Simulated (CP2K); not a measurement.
SiTe2:

```xyz
3
Lattice="3.8005 0.0000 0.0000 -1.9002 3.2913 0.0000 0.0000 0.0000 7.0791" Properties=species:S:1:pos:R:3 pbc="T T T"
Te    1.9002    1.0971    1.6041
Te    0.0000    2.1942    5.4750
Si    0.0000    0.0000    0.0000
```

The cell comes from a database or a generator and needn't be the stable form of this composition.

Base run:

```yaml
Program: CP2K 2026.2
Functional: r2SCAN
Potentials_or_basis: POTENTIAL_UZH Te GTH-SCAN-q6, Si GTH-SCAN-q4; TZVP-MOLOPT-SCAN-GTH basis
Density_cutoff: 9184 eV
k_mesh: 8 × 8 × 4
Occupations: fermi-dirac, width 0.05 eV
Spin: no spin polarisation
```

Its results: band gap on the k mesh none (metal or under the smearing width); pressure 0.2 GPa; largest force 0.147 eV/Å.

Task: The run is repeated on the same cell with these changes: functional from r2SCAN to TASK; eps_default from 1.0E-10 to 1.0E-9. What comes out?

Result: Band gap on the k mesh none (metal or under the smearing width); pressure 3.4 GPa; largest force 0.017 eV/Å.

Caveats: spin-orbit coupling is left out, which moves the levels of the heavy elements; the basis of atomic orbitals isn't converged, which shifts pressures, moduli and gaps; the potentials were made for another functional, which shifts forces and pressure (some runs).

Wall time of the runs with 3 atoms in the input: TASK band structure, 33 s; r2SCAN band structure, 34 s. They ran on one thread of Arm Neoverse V2. Launch command: `OMP_NUM_THREADS=1 cp2k.psmp -i site2_bands.inp -o site2_bands.out`. Each time covers all that its run computed. The hosts were shared, so the times are rough.
